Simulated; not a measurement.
# BaBiO3 (Pm-3m): equation of state

How stiff is BaBiO3 in PBE, and what volume does it want? The cell is scaled to several volumes.

Program: an electronic-structure code. These are calculated values, not measurements. Logs are shortened: lines on timing, memory, paths and dates and some standing lists are left out, and cuts for length are marked.

### 1 The structure

Symmetry: Pm-3m, No. 221, cubic system. Conventional cell: a = 4.428 Å, b = 4.428 Å, c = 4.428 Å, α = 90.00°, β = 90.00°, γ = 90.00°. Bi (site symmetry m-3m) is surrounded by 6 O at 2.21 Å. Ba (site symmetry m-3m) is surrounded by 12 O at 3.13 Å. O (site symmetry 4/mmm) is surrounded by 2 Bi at 2.21 Å.

The cell comes from a database or a generator and needn't be the stable form of this composition.

### 2 Single point, PBE, 16.32 Å³/atom (volume scaled by 0.94)

input.yaml

```yaml
crystal:
  lattice:
    - [4.3377179826, 0.0, 0.0]
    - [0.0, 4.3377179826, 0.0]
    - [0.0, 0.0, 4.3377179826]
  atoms:
    - { symbol: Bi, position: [0.0, 0.0, 0.0] }
    - { symbol: Ba, position: [0.5, 0.5, 0.5] }
    - { symbol: O, position: [0.0, 0.0, 0.5] }
    - { symbol: O, position: [0.5, 0.0, 0.0] }
    - { symbol: O, position: [0.0, 0.5, 0.0] }
hamiltonian:
  xc: pbe
  pseudopotentials: { kind: paw }
kpoints:
  mp_grid: { grid: [6, 6, 6] }
scf:
  occupations: { method: fermi_dirac, width: 0.05 }
output:
  forces: true
  stress: true
  eigenvalues: true
```

Potentials or basis: built-in PAW.

Launch:

```
dft run input.yaml --threads 2 --pin off --max-ram 5120MiB --backend cpu --events-out ev --progress --plain --runs-dir out
```

The program printed:

```text
Warning: RAYON_NUM_THREADS=2 ignored (pool sized by the plan → 2); use --threads N
Engine: dft, aarch64-unknown-linux-gnu
Pseudopotentials: kind: paw
Pseudopotential: Bi, paw, valence charge 15, recommended cutoff 420 eV (normal), Bi.paw
Pseudopotential: Ba, paw, valence charge 10, recommended cutoff 420 eV (normal), Ba.paw
Pseudopotential: O, paw, valence charge 6, recommended cutoff 420 eV (normal), O.paw
Functional definition: PBE
  parameter kappa = 0.804
  parameter beta = 0.06672455060314922
  exchange = pbe_x(kappa = kappa, mu = beta*pi^2/3)
  correlation = pbe_c(beta = beta)
Crystal: 5 atoms, lattice volume = 81.618 Å³
Basis set: ecut = 420 eV, 1575 PW (Γ), exchange–correlation on 60×60×60 points (8 copies of the dense FFT grid, shifted against one another)
Bands: 27, of which v1, the nominal top of the filled ones, is band 22 counted from 1 (21 counted from 0)
Symmetry: 48 space group operations
Space group: Pm-3m (ITA 221), of the structure as read, at distance tolerance 4.3e-5 Å
k-points: 20 of 216
Non-local potential: Bi, projectors of the file, l = 0: 2, l = 1: 2, l = 2: 2, l = 3: 2
Non-local potential: Ba, projectors of the file, l = 0: 3, l = 1: 2, l = 2: 2, l = 3: 2
Non-local potential: O, projectors of the file, l = 0: 2, l = 1: 2, l = 2: 1
PAW form: soft (Blöchl's): semilocal exchange-correlation on the pseudo side does not see the compensation charge
PAW one-centre angular grid: Bi, 590 points (default); XC on 64 Gauss nodes
PAW one-centre angular grid: Ba, 194 points (default); XC on 64 Gauss nodes
PAW one-centre angular grid: O, 110 points (default); XC on 64 Gauss nodes
Initial density: superposition of atomic densities (neutral atoms: chi_scale 0, normalization atom), corrected by the library's trained network
Initial wavefunctions: pseudopotential atomic-orbital guess
Functional: x = pbe(κ = 0.804, μ = 0.2195149727645171), c = pbe(β = 0.06672455060314922)
SCF iter   1: F=—  HF=-20049.800522 eV  |F-HF|=—  |Δ(HF+E_count)|=         —  Δρ=1.34e-3  dr2=6.35e-4  ethr=1.77e-3  ⟨swp⟩=9.0  Hψ=3074  notcnv=0
preconditioner: auto → Kerker (q_TF=auto, 2.452 Å⁻¹)  [metal: Δε(μ)=0.126 eV  Ē_g=16.446 eV  σ=0.050 eV  W_gap=0.46  n_scr=18 (ndim 8)  ℏωp=26.3 eV  f_vac=0.003  D(μ)=1.64/eV (n_scr^D=6)]
SCF iter   2: F=—  HF=-20049.801333 eV  |F-HF|=—  |Δ(HF+E_count)|=   8.12e-4  Δρ=1.17e-3  dr2=1.30e-3  ethr=1.48e-6  ⟨swp⟩=2.4  Hψ=1146  notcnv=0  defer=3
SCF iter   3: F=—  HF=-20049.801253 eV  |F-HF|=—  |Δ(HF+E_count)|=   8.04e-5  Δρ=5.32e-4  dr2=3.08e-4  ethr=1.48e-6  ⟨swp⟩=2.0  Hψ=694  notcnv=0  defer=8
SCF iter   4: F=—  HF=-20049.801258 eV  |F-HF|=—  |Δ(HF+E_count)|=   4.92e-6  Δρ=1.81e-4  dr2=5.19e-5  ethr=7.16e-7  ⟨swp⟩=2.2  Hψ=640  notcnv=0  defer=8
SCF iter   5: F=—  HF=-20049.800873 eV  |F-HF|=—  |Δ(HF+E_count)|=   3.85e-4  Δρ=1.13e-4  dr2=1.62e-5  ethr=1.21e-7  ⟨swp⟩=2.5  Hψ=794  notcnv=0  defer=8
SCF iter   6: F=—  HF=-20049.800870 eV  |F-HF|=—  |Δ(HF+E_count)|=   2.97e-6  Δρ=6.93e-5  dr2=5.18e-6  ethr=3.76e-8  ⟨swp⟩=1.9  Hψ=659  notcnv=0  defer=8
SCF iter   7: F=—  HF=-20049.800869 eV  |F-HF|=—  |Δ(HF+E_count)|=   1.28e-6  Δρ=3.37e-5  dr2=1.16e-6  ethr=1.20e-8  ⟨swp⟩=2.0  Hψ=603  notcnv=0  defer=8
SCF iter   8: F=-20049.800868 eV  HF=-20049.800868 eV  |F-HF|=8.27e-8  |Δ(HF+E_count)|=   3.14e-7  Δρ=9.72e-6  dr2=9.91e-8  ethr=2.33e-10  ⟨swp⟩=9.2  Hψ=2984  notcnv=0
SCF 1 converged in 8 iterations: F = -20049.800868 eV  dr2 = 9.91e-8
SCF converged after 8 iterations
Free energy (F): -20049.800868 eV
Harris-Foulkes:  -20049.800868 eV  (|F-HF|=8.27e-8)
Internal energy: -20049.788443 eV  (E = F + TS)
E sigma→0 (E₀):  -20049.794655 eV
Entropy (-TS):   -0.012426 eV (-2.485 meV/atom)
Fermi energy:    11.058426 eV
--- Per-component energies (eV) ---
  E_band       = -70.109311
  E_kinetic    = 997.952357
  E_local      = -2814.557077  (includes V_loc(G=0)·N_el)
  E_nonlocal   = 769.105871
  E_hartree    = 987.855266
  E_xc         = -542.525062
  E_vxc        = -564.892897  (∫ρ·V_xc dr)
  E_paw        = -16366.229711  (= ΣΔE_a)
  E_vpaw       = -433.447762  (= ΣTr[D̂ρ^β])
  E_aug_tail   = 0.006488  (compensation charges beyond the density's cutoff)
  E_ewald      = -3081.396575
  E_smearing   = -0.012426  (= −TS)
  E_closure    = -0.000000  (closes the sum)
  Σ components = -20049.800868   (vs F -20049.800868, Δ=0.00e0)
--- Forces (eV/Å), atoms counted from 1 ---
  atom   1  Bi    -0.00000000    -0.00000000    -0.00000000
  atom   2  Ba     0.00000000    -0.00000000     0.00000000
  atom   3  O      0.00000000    -0.00000000     0.00000000
  atom   4  O     -0.00000000    -0.00000000     0.00000000
  atom   5  O      0.00000000     0.00000000     0.00000000
  max |Σ_I F_I| component: 2.75e-29 eV/Å
--- Stress (GPa, compression-positive) ---
        6.283350       0.000000      -0.000000
       -0.000000       6.283350       0.000000
        0.000000       0.000000       6.283350
  P = ⅓ Tr σ = 6.2833 GPa (62.833 kbar)
--- Band table (eV; the first three rows and the last of 20) ---
  k-point 0: bands = ["-16.2943", "-12.2945", "-12.2945", "-11.7677", "-11.7677", "-11.7677", "-8.4130", "-5.7102", "-5.7102", "-1.4466", "-1.4466", "-1.4466", "4.6133", "4.6133", "4.6133", "4.6459", "8.2670", "8.2670", "8.2670", "8.5646", "8.5646", "8.5646", "13.8419", "13.8419", "15.2218", "15.9072", "15.9072"]
  k-point 1: bands = ["-16.2855", "-12.2941", "-12.2432", "-11.7708", "-11.7708", "-11.7676", "-8.3438", "-5.9877", "-5.7068", "-1.4201", "-1.4201", "-1.3989", "3.1949", "4.6111", "4.6111", "6.3200", "8.1188", "8.2060", "8.2060", "8.5048", "8.5048", "8.7004", "14.1954", "14.2094", "15.7146", "15.9724", "16.1665"]
  k-point 2: bands = ["-16.2680", "-12.2934", "-12.1381", "-11.7768", "-11.7768", "-11.7674", "-8.1174", "-6.6168", "-5.6998", "-1.3659", "-1.3659", "-1.3263", "2.3698", "4.5989", "4.5989", "7.0277", "7.8574", "8.1253", "8.1253", "8.3679", "8.3679", "9.9085", "14.9349", "14.9789", "16.1188", "16.6489", "16.6489"]
  k-point 19: bands = ["-16.2100", "-11.9393", "-11.9393", "-11.7922", "-11.7922", "-11.7922", "-7.0581", "-7.0581", "-7.0581", "-1.6968", "-1.6968", "-1.6968", "-1.6487", "7.6465", "7.6465", "7.6465", "8.4821", "8.4821", "9.1435", "9.1435", "9.1435", "13.2401", "13.2401", "13.2401", "14.1978", "17.8186", "17.8186"]
```

Run time: 1.8 s. Hardware: 2 threads of Arm Neoverse V1, shared host; peak memory 0.37 GiB.

Results:

| Property | Result |
| --- | --- |
| Free energy | -20049.8009 eV |
| Pressure | 6.3 GPa |
| Band gap on the k mesh | none (metal or under the smearing width) |

Caveat: the pressure holds a Pulay correction of +0.5 GPa for the finite cutoff; spin-orbit coupling is left out, which moves the levels of the heavy elements; an odd number of electrons without spin polarisation forces a metal; a magnetic or distorted state may lie lower.

### 3 Single point, PBE, 16.67 Å³/atom (volume scaled by 0.96)

Changes to input.yaml since step 2:

```diff
@@ -2,5 +2,5 @@
   lattice:
-    - [4.3377179826, 0.0, 0.0]
-    - [0.0, 4.3377179826, 0.0]
-    - [0.0, 0.0, 4.3377179826]
+    - [4.3682662988, 0.0, 0.0]
+    - [0.0, 4.3682662988, 0.0]
+    - [0.0, 0.0, 4.3682662988]
   atoms:
```

Potentials or basis: built-in PAW.

Launch:

```
dft run input.yaml --threads 2 --pin off --max-ram 5120MiB --backend cpu --events-out ev --progress --plain --runs-dir out
```

It took 1.8 s on 2 threads of Arm Neoverse V1, shared host; peak memory 0.37 GiB.

The run converged. Its results:

| Item | Value |
| --- | --- |
| Free energy | -20049.8537 eV |
| Pressure | 3.6 GPa |
| Band gap on the k mesh | none (metal or under the smearing width) |

Caveat: the pressure holds a Pulay correction of +0.5 GPa for the finite cutoff; spin-orbit coupling is left out, which moves the levels of the heavy elements; an odd number of electrons without spin polarisation forces a metal; a magnetic or distorted state may lie lower.

### 4 Single point, PBE, 17.02 Å³/atom (volume scaled by 0.98)

Changes to input.yaml since step 3:

```diff
@@ -2,5 +2,5 @@
   lattice:
-    - [4.3682662988, 0.0, 0.0]
-    - [0.0, 4.3682662988, 0.0]
-    - [0.0, 0.0, 4.3682662988]
+    - [4.3983932253, 0.0, 0.0]
+    - [0.0, 4.3983932253, 0.0]
+    - [0.0, 0.0, 4.3983932253]
   atoms:
@@ -22 +22,5 @@
   eigenvalues: true
+  write_density: true
+  write_potential: true
+  elf: true
+  volumetric_format: npy
```

Launch:

```
dft run input.yaml --threads 2 --pin off --max-ram 5120MiB --backend cpu --events-out ev --progress --plain --runs-dir out
```

It took 2.3 s on 2 threads of Arm Neoverse V1, shared host; peak memory 0.38 GiB.

The run converged. Its results:

- Free energy: -20049.8788 eV
- Pressure: 1.2 GPa
- Band gap on the k mesh: none (metal or under the smearing width)

Caveat: the pressure holds a Pulay correction of +0.5 GPa for the finite cutoff; spin-orbit coupling is left out, which moves the levels of the heavy elements; an odd number of electrons without spin polarisation forces a metal; a magnetic or distorted state may lie lower.

### 5 Single point, PBE, 17.37 Å³/atom

Changes to input.yaml since step 4:

```diff
@@ -2,5 +2,5 @@
   lattice:
-    - [4.3983932253, 0.0, 0.0]
-    - [0.0, 4.3983932253, 0.0]
-    - [0.0, 0.0, 4.3983932253]
+    - [4.428113, 0.0, 0.0]
+    - [0.0, 4.428113, 0.0]
+    - [0.0, 0.0, 4.428113]
   atoms:
@@ -22,5 +22 @@
   eigenvalues: true
-  write_density: true
-  write_potential: true
-  elf: true
-  volumetric_format: npy
```

Potentials or basis: built-in PAW.

Launch:

```
dft run input.yaml --threads 2 --pin off --max-ram 5120MiB --backend cpu --events-out ev --progress --plain --runs-dir out
```

The program printed:

```text
Warning: RAYON_NUM_THREADS=2 ignored (pool sized by the plan → 2); use --threads N
[... 8 set-up lines as earlier in the session ...]
[... 52 lines left out ...]
  atom   1  Bi    -0.00000000    -0.00000000    -0.00000000
  atom   2  Ba     0.00000000     0.00000000     0.00000000
  atom   3  O      0.00000000    -0.00000000     0.00000000
  atom   4  O     -0.00000000    -0.00000000     0.00000000
  atom   5  O      0.00000000     0.00000000    -0.00000000
  max |Σ_I F_I| component: 3.36e-29 eV/Å
--- Stress (GPa, compression-positive) ---
       -0.985721       0.000000       0.000000
        0.000000      -0.985721      -0.000000
        0.000000       0.000000      -0.985721
  P = ⅓ Tr σ = -0.9857 GPa (-9.857 kbar)
--- Band table (eV; the first three rows and the last of 20) ---
  k-point 0: bands = ["-17.2993", "-13.1643", "-13.1643", "-12.7744", "-12.7744", "-12.7744", "-8.9071", "-6.5852", "-6.5852", "-2.4220", "-2.4220", "-2.4220", "3.2466", "4.0089", "4.0089", "4.0089", "7.5723", "7.5723", "7.5723", "7.8022", "7.8022", "7.8022", "12.9780", "12.9780", "14.0245", "14.9113", "14.9113"]
  k-point 1: bands = ["-17.2933", "-13.1641", "-13.1246", "-12.7766", "-12.7766", "-12.7744", "-8.8404", "-6.8085", "-6.5824", "-2.4029", "-2.4029", "-2.3905", "2.1631", "4.0145", "4.0145", "5.3841", "7.4417", "7.5146", "7.5146", "7.7483", "7.7483", "7.8701", "13.3000", "13.3110", "14.4914", "14.9741", "15.1343"]
  k-point 2: bands = ["-17.2812", "-13.1636", "-13.0432", "-12.7809", "-12.7809", "-12.7742", "-8.6332", "-7.3225", "-6.5767", "-2.3640", "-2.3640", "-2.3408", "1.3441", "4.0201", "4.0201", "6.2828", "7.2059", "7.4345", "7.4345", "7.6241", "7.6241", "8.7973", "13.9574", "13.9727", "15.1143", "15.5403", "15.5403"]
  k-point 19: bands = ["-17.2394", "-12.8983", "-12.8983", "-12.7919", "-12.7919", "-12.7919", "-7.6799", "-7.6799", "-7.6799", "-2.6279", "-2.6279", "-2.6279", "-2.2513", "6.8784", "6.8784", "6.8784", "7.6023", "7.6023", "8.3680", "8.3680", "8.3680", "12.1645", "12.1645", "12.1645", "12.6917", "16.6495", "16.6495"]
```

Run time: 1.9 s. Hardware: 2 threads of Arm Neoverse V1, shared host; peak memory 0.38 GiB.

Results:

```
Free energy            : -20049.8799 eV
Pressure               : -1.0 GPa
Band gap on the k mesh : none (metal or under the smearing width)
```

Caveat: the pressure holds a Pulay correction of +0.5 GPa for the finite cutoff; spin-orbit coupling is left out, which moves the levels of the heavy elements; an odd number of electrons without spin polarisation forces a metal; a magnetic or distorted state may lie lower.

### 6 Single point, PBE, 17.71 Å³/atom (volume scaled by 1.02)

Changes to input.yaml since step 5:

```diff
@@ -2,5 +2,5 @@
   lattice:
-    - [4.428113, 0.0, 0.0]
-    - [0.0, 4.428113, 0.0]
-    - [0.0, 0.0, 4.428113]
+    - [4.4574391063, 0.0, 0.0]
+    - [0.0, 4.4574391063, 0.0]
+    - [0.0, 0.0, 4.4574391063]
   atoms:
```

Potentials or basis: built-in PAW.

Launch:

```
dft run input.yaml --threads 2 --pin off --max-ram 5120MiB --backend cpu --events-out ev --progress --plain --runs-dir out
```

Run time: 1.9 s. Hardware: 2 threads of Arm Neoverse V1, shared host; peak memory 0.38 GiB.

The run converged. Its results:

| Item | Value |
| --- | --- |
| Free energy | -20049.8586 eV |
| Pressure | -2.9 GPa |
| Band gap on the k mesh | none (metal or under the smearing width) |

Caveat: the pressure holds a Pulay correction of +0.4 GPa for the finite cutoff; spin-orbit coupling is left out, which moves the levels of the heavy elements; an odd number of electrons without spin polarisation forces a metal; a magnetic or distorted state may lie lower.

### 7 Single point, PBE, 18.06 Å³/atom (volume scaled by 1.04)

Changes to input.yaml since step 6:

```diff
@@ -2,5 +2,5 @@
   lattice:
-    - [4.4574391063, 0.0, 0.0]
-    - [0.0, 4.4574391063, 0.0]
-    - [0.0, 0.0, 4.4574391063]
+    - [4.4863843271, 0.0, 0.0]
+    - [0.0, 4.4863843271, 0.0]
+    - [0.0, 0.0, 4.4863843271]
   atoms:
```

Launch:

```
dft run input.yaml --threads 2 --pin off --max-ram 5120MiB --backend cpu --events-out ev --progress --plain --runs-dir out
```

Run time: 1.7 s. Hardware: 2 threads of Arm Neoverse V1, shared host; peak memory 0.38 GiB.

The run converged. Its results:

```yaml
Free_energy: -20049.8178 eV
Pressure: -4.6 GPa
Band_gap_on_the_k_mesh: none (metal or under the smearing width)
```

Caveat: the pressure holds a Pulay correction of +0.4 GPa for the finite cutoff; spin-orbit coupling is left out, which moves the levels of the heavy elements; an odd number of electrons without spin polarisation forces a metal; a magnetic or distorted state may lie lower.

### 8 Single point, PBE, 18.41 Å³/atom (volume scaled by 1.06)

Changes to input.yaml since step 7:

```diff
@@ -2,5 +2,5 @@
   lattice:
-    - [4.4863843271, 0.0, 0.0]
-    - [0.0, 4.4863843271, 0.0]
-    - [0.0, 0.0, 4.4863843271]
+    - [4.5149607939, 0.0, 0.0]
+    - [0.0, 4.5149607939, 0.0]
+    - [0.0, 0.0, 4.5149607939]
   atoms:
@@ -22 +22,5 @@
   eigenvalues: true
+  write_density: true
+  write_potential: true
+  elf: true
+  volumetric_format: npy
```

Launch:

```
dft run input.yaml --threads 2 --pin off --max-ram 5120MiB --backend cpu --events-out ev --progress --plain --runs-dir out
```

Wall time 2.3 s (2 threads of Arm Neoverse V1, shared host); peak memory 0.39 GiB.

The run converged. Its results:

| Quantity | Value |
| --- | --- |
| Free energy | -20049.7596 eV |
| Pressure | -6.1 GPa |
| Band gap on the k mesh | none (metal or under the smearing width) |

Caveat: the pressure holds a Pulay correction of +0.4 GPa for the finite cutoff; spin-orbit coupling is left out, which moves the levels of the heavy elements; an odd number of electrons without spin polarisation forces a metal; a magnetic or distorted state may lie lower.

### 9 Equation of state, PBE

Potentials or basis: built-in PAW.

This step only gathers the single runs of the series.

Results:

```
Equilibrium volume                      : 17.20 Å³/atom
Bulk modulus                            : 105 GPa
Pressure derivative of the bulk modulus : 4.5
```

Energy against volume, from the lowest point:
```csv
volume (Å³/atom),energy (meV/atom)
16.324,15.81
16.671,5.24
17.018,0.22
17.365,0.00
17.713,4.25
18.060,12.43
18.407,24.05
```

Caveat: spin-orbit coupling is left out, which moves the levels of the heavy elements.
